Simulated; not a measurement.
The calculation used DFT PBE, scalar-relativistic, plane waves, PAW. All cells share a 420 eV cutoff and Γ-centred k meshes spaced at most 0.3 Å⁻¹ (0.19 for metals, 2π included).

Temperature and zero-point effects are left out. Larger cells and other orderings weren't all tried, so the list isn't exhaustive. For metals, differences of a few meV/atom aren't resolved. No run is spin-polarised.

4 distinct structures were compared, and only named types are asked about.

Q: Which is lower for Zr₃Si₂, the corundum or the A-type sesquioxide structure, and by how much?

A: The A-type sesquioxide structure, by 83 meV/atom. It takes 20.8 Å³/atom against 21.2.

Q: Which is lower for Zr₃Si₂, the A-type sesquioxide or the tetradymite structure, and by how much?

A: The A-type sesquioxide structure, by 72 meV/atom. It takes 20.8 Å³/atom against 21.1.

Q: Which is lower for Zr₃Si₂, the corundum or the tetradymite structure, and by how much?

A: The tetradymite structure, by 11 meV/atom. It takes 21.1 Å³/atom against 21.2.

Run times: 7 of the runs behind this (PBE cell relaxation; inputs of 2 to 10 atoms) took 8.6 s to 4 min of wall time each (median 1.7 min), on 1 to 2 threads of various Arm Neoverse and Intel Xeon processors (where recorded). Some hosts were shared, and the program was a development build.
